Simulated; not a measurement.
Consider a crystal of GePd in space group Fm-3m (No. 225), with Ge on 4b; Pd on 4a. Recipe of this trial structure of GePd: species swapped into a database cell of WN, with Pd on the W sites and Ge on the N sites.

Level of theory: DFT PBE, scalar-relativistic, plane waves, PAW. Cutoff 420 eV, Γ-centred mesh, Gaussian smearing, no spin polarisation.

Energies over the elements count from the elements' standard structures at the same level, with no fitted energy shifts.

Q: Give the relaxed lattice parameters and positions.

A:

Space group Fm-3m (No. 225). a = 5.215 Å, b = 5.215 Å, c = 5.215 Å, α = 90.00°, β = 90.00°, γ = 90.00°
| atom | site | symmetry | x | y | z |
| --- | --- | --- | --- | --- | --- |
| Ge | 4b | m-3m | 0.5000 | 0.0000 | 0.0000 |
| Pd | 4a | m-3m | 0.0000 | 0.0000 | 0.0000 |

It has the rock salt type. Around Ge lie 6 Pd at 2.61 Å; Pd is surrounded by 6 Ge at 2.61 Å.

Q: Where does its energy lie, and is it a metal?

A: The energy over the elements is −0.12 eV/atom. The gap on the 18×18×18 mesh of the 2-atom cell is 0 eV (a metal).

The last run used Gaussian smearing of 0.10 eV. Symmetry constrained the relaxation, so the result can be a saddle point. Another cell of GePd relaxed alike, in Pnma (a cell as deposited in COD), lies 0.34 eV/atom lower, so this cell isn't the stable form at this level.

Wall times, where recorded: PBE single point (2 runs, 2 atoms), 1.2 to 3.9 s each; PBE cell relaxation (3 runs, 2 to 8 atoms), 9.8 s to 4.5 min each. They ran on one thread of Intel Xeon Platinum 8259CL (Skylake/Cascade Lake). This isn't a like-for-like benchmark. The hosts were shared, so the times are rough. The program was a development build.
